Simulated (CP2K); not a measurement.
Runs of CP2K 2026.2 on P2Ru. Symmetry: Pnnm, No. 58, orthorhombic system. The conventional cell has a = 5.117 Å, b = 5.891 Å, c = 2.871 Å, α = 90.00°, β = 90.00°, γ = 90.00°. Ru (site symmetry 2/m) has 6 P at 2.35 to 2.37 Å as nearest neighbours. P (site symmetry m) has 1 P at 2.23 Å and 3 Ru at 2.35 to 2.37 Å as nearest neighbours. 

| level | potentials or basis | smearing | EPS_DEFAULT | NGRIDS | points a segment of the path (NPOINTS) | bands added on the path | CUTOFF of the grids | gap on the mesh (eV) | pressure (GPa) | largest force (eV/Å) |
| --- | --- | --- | --- | --- | --- | --- | --- | --- | --- | --- |
| TB-mBJ | POTENTIAL_UZH Ru GTH-PBE-q16, P GTH-PBE-q5; TZVP-MOLOPT-PBE-GTH basis | fermi-dirac 0.1 eV | 1.0E-10 | 5 | 10 | 4 | 675 Ry | 0.77 | - | - |
| LDA | GTH_POTENTIALS Ru GTH-PADE-q16, P GTH-PADE-q5; TZVP-MOLOPT-PBE-GTH basis | fermi-dirac 0.1 eV | 1.0E-9 | 5 | 8 | 2 | 450 Ry | 0.64 | (b) | (a) |
| r2SCAN | POTENTIAL_UZH Ru GTH-SCAN-q16, P GTH-SCAN-q5; TZVP-MOLOPT-SCAN-GTH basis | fermi-dirac 0.05 eV | 1.0E-10 | 4 | 10 | 4 | 675 Ry | 0.81 | 7.7 | 0.19 |
| PBEsol | POTENTIAL_UZH Ru GTH-PBE-q16, P GTH-PBE-q5; TZVP-MOLOPT-PBE-GTH basis | fermi-dirac 0.05 eV | 1.0E-10 | 5 | 8 | 2 | 450 Ry | 0.65 | 0.5 | 0.22 |

Alike in all rows: task band structure; no spin polarisation; cell as given; k mesh 5 × 5 × 9.

Question: Fill in the values left out.

Answer: (a) 0.15; (b) -4.0.

Caveats: the mesh misses the band edges, which the band path finds closer together; the basis of atomic orbitals isn't converged, which shifts pressures, moduli and gaps; the potentials were made for another functional, which shifts forces and pressure (some runs); this is a model potential without an energy functional, so only levels have meaning (some runs).

A k mesh can miss the band edges, and the runs leave out spin-orbit coupling on Ru.

Wall times with 6 atoms in the input: LDA band structure, 37 s; PBEsol band structure, 41 s; r2SCAN band structure, 84 s; TB-mBJ band structure, 3.2 min. They ran on 4 MPI ranks of Intel Xeon Platinum 8259CL (Skylake/Cascade Lake). Launch command: `OMP_NUM_THREADS=1 mpirun -n 4 cp2k.psmp -i p2ru_bands.inp -o p2ru_bands.out`. This isn't a like-for-like benchmark. The hosts were shared, so the times are rough.
